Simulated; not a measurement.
**What moves the field gradients of Na2SO4?**

Cell of run 1: an entry of the Crystallography Open Database (COD).

```
Na S O
1.0
     0.00000    4.91450    6.15100
     2.93400    0.00000    6.15100
     2.93400    4.91450    0.00000
Na S O
4 2 8
Cartesian
  1.4670 4.2599 3.0755
  1.4670 0.6546 3.0755
  2.9340 8.0264 6.1510
  2.9340 1.8026 6.1510
  4.4010 7.3718 9.2265
  2.9340 4.9145 6.1510
  3.5460 6.4989 10.0606
  3.5460 8.2446 8.3924
  5.2560 6.4989 8.3924
  5.2560 8.2446 10.0606
  3.7890 5.7873 5.3169
  3.7890 4.0417 6.9851
  2.0790 5.7873 6.9851
  2.0790 4.0417 5.3169
```

Sites (sets of like atoms) are named by element and the number of their first atom in this list.

Relaxed positions (PBE, cell held):

```
CELL_PARAMETERS angstrom
0.00000 4.91450 6.15100
2.93400 0.00000 6.15100
2.93400 4.91450 0.00000
ATOMIC_POSITIONS crystal
Na 0.43474 0.06526 0.43474
Na 0.06526 0.43474 0.06526
Na 0.81526 0.18474 0.81526
Na 0.18474 0.81526 0.18474
S 0.75000 0.75000 0.75000
S 0.50000 0.50000 0.50000
O 0.87579 0.76137 0.44416
O 0.91869 0.44416 0.76137
O 0.44416 0.91869 0.87579
O 0.76137 0.87579 0.91869
O 0.37421 0.48863 0.80584
O 0.33131 0.80584 0.48863
O 0.80584 0.33131 0.37421
O 0.48863 0.37421 0.33131
```

All runs are DFT with the program (plane waves and PAW, scalar-relativistic unless spin–orbit coupling is named, Γ-centred meshes, Fermi–Dirac smearing where given) in this cell.

Run 1: PBE, atoms as given; 420 eV, 5×5×5 k-points, smearing 0.02 eV.
Run 2: PBE, atoms relaxed; 420 eV, 5×5×5 k-points, smearing 0.02 eV.
Run 3: r2SCAN, at the relaxed atoms; 500 eV, 5×5×5 k-points, smearing 0.02 eV.

(1) What does each run give, and what moves the gradients most?

## Answers

(1) 

| run | Na V_zz (η) | S V_zz (η) | O V_zz (η) |
| --- | --- | --- | --- |
| 1 | -1.13 (0.63) | 0.33 (0.54) | 12.95 (0.11) |
| 2 | -1.15 (0.56) | 0.31 (0.60) | 13.63 (0.10) |
| 3 | -1.20 (0.59) | 0.34 (0.37) | 14.08 (0.10) |

V_zz in 10²¹ V/m². Against run 1, the gradient tensors on these sites move by at most 0.68 in run 2 (O), 1.14 in run 3 (O). Taken one at a time, the positions of the atoms (as given or relaxed) move the tensors on these sites by up to 0.68 (largest principal value of the change, on O), the functional (r2SCAN with its higher cutoff) by 0.46 (O).

In runs 1, 3 the atoms aren't at the calculated equilibrium (largest force 0.99, 0.66 eV/Å).

Cost: 3 timed runs behind this (inputs of 14 atoms) took 24 to 59 s of wall time each, on one thread of Arm Neoverse V1. Launch command: `dft run input.yaml --threads 1 --pin off --max-ram 2560MiB --backend cpu --events-out ev --progress --plain --runs-dir out`. The hosts were shared, so the times are rough. The program was a development build.
